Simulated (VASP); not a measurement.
TiPt:

```
Ti Pt
1.0
     3.14719    0.00000    0.00000
     0.00000    3.14719    0.00000
     0.00000    0.00000    3.14719
Ti Pt
1 1
Direct
  0.50000 0.50000 0.50000
  0.00000 0.00000 0.00000
```

The cell comes from a database or a generator and needn't be the stable form of this composition.

The cell isn't the ideal one: cell and atoms relaxed from 0.97 times the given volume.

* Program: VASP 6.6.1
* Task: relaxation of cell and atoms
* Functional: PBE
* Potentials or basis: VASP PAW PBE potentials, release 64 (Ti_sv, Pt)
* Cutoff: 600 eV
* k mesh: 10 × 10 × 10
* Occupations: fermi-dirac, width 0.05 eV
* Spin: no spin polarisation

At the start: pressure 6.0 GPa; volume 15.59 Å³/atom.

Where does the relaxation end?

Over 4 steps the energy falls by 8.9 meV/atom and the volume is 16.07 Å³/atom (+3.1 %); space group Pm-3m (No. 221, to 0.05 Å).

Step by step:
```tsv
step	energy change (eV)	largest force (eV/Å)	pressure (GPa)	volume (Å³)
1	0.0000	0.0000	6.02	31.17
2	0.0315	0.0000	-8.59	33.89
3	-0.0177	0.0000	-0.08	32.16
4	-0.0178	0.0000	-0.04	32.14
```

Final structure:
```
Ti Pt
1.0
     3.17931    0.00000    0.00000
     0.00000    3.17931    0.00000
     0.00000    0.00000    3.17931
Ti Pt
1 1
Direct
  0.50000 0.50000 0.50000
  0.00000 0.00000 0.00000
```

Run time: the PBE cell relaxation behind this (2 atoms in its input) took 75 s of wall time on one MPI rank of Intel Xeon Platinum 8488C (Sapphire Rapids). The command was `mpirun -np 1 vasp_std > vasp.out`. The host was shared with other jobs.
